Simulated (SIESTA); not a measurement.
# Bi2SO2: equation of state with LDA

Crystal: Bi2SO2.

```
Bi S O
1.0
     3.87730    0.00000    0.00000
     0.00000   11.96369    0.00000
     0.00000    0.00000    3.84260
Bi S O
4 2 4
Direct
  0.08066 0.35612 0.00000
  0.91934 0.64388 0.00000
  0.58066 0.14388 0.50000
  0.41934 0.85612 0.50000
  0.50000 0.50000 0.50000
  0.00000 0.00000 0.00000
  0.05900 0.24911 0.50000
  0.94100 0.75089 0.50000
  0.55900 0.25089 0.00000
  0.44100 0.74911 0.00000
```

The cell comes from a database or a generator and needn't be the stable form of this composition.

```
Program             : SIESTA 5.4.2
Task                : equation of state
Functional          : LDA
Potentials or basis : PseudoDojo 0.4 standard (LDA files)
Basis               : DZP (energy shift 0.003 Ry; two zetas on semicore shells)
Grid cutoff         : 800 Ry
Energy shift        : 0.003 Ry
k mesh              : 5 × 2 × 5
Occupations         : fermi-dirac, width 0.05 eV
Spin                : no spin polarisation
```

```
Equilibrium volume                        : 17.73 Å³/atom
Bulk modulus at fixed shape and positions : 123 GPa
Pressure derivative of the bulk modulus   : 4.6
```

Energy against volume, from the lowest point:
| volume (Å³/atom) | energy (meV/atom) |
| --- | --- |
| 16.755 | 22.77 |
| 17.112 | 8.71 |
| 17.468 | 1.35 |
| 17.825 | 0.00 |
| 18.181 | 4.01 |
| 18.538 | 12.82 |
| 18.894 | 25.91 |

All runs of the series together: 23 min on 1 thread of Arm Neoverse V1, on a shared host.

Caveat: the cell was scaled at fixed shape and fractional positions, which overstates the stiffness of a crystal with free parameters, most of all of layers and chains; the basis of atomic orbitals isn't converged, which shifts pressures, moduli and gaps.
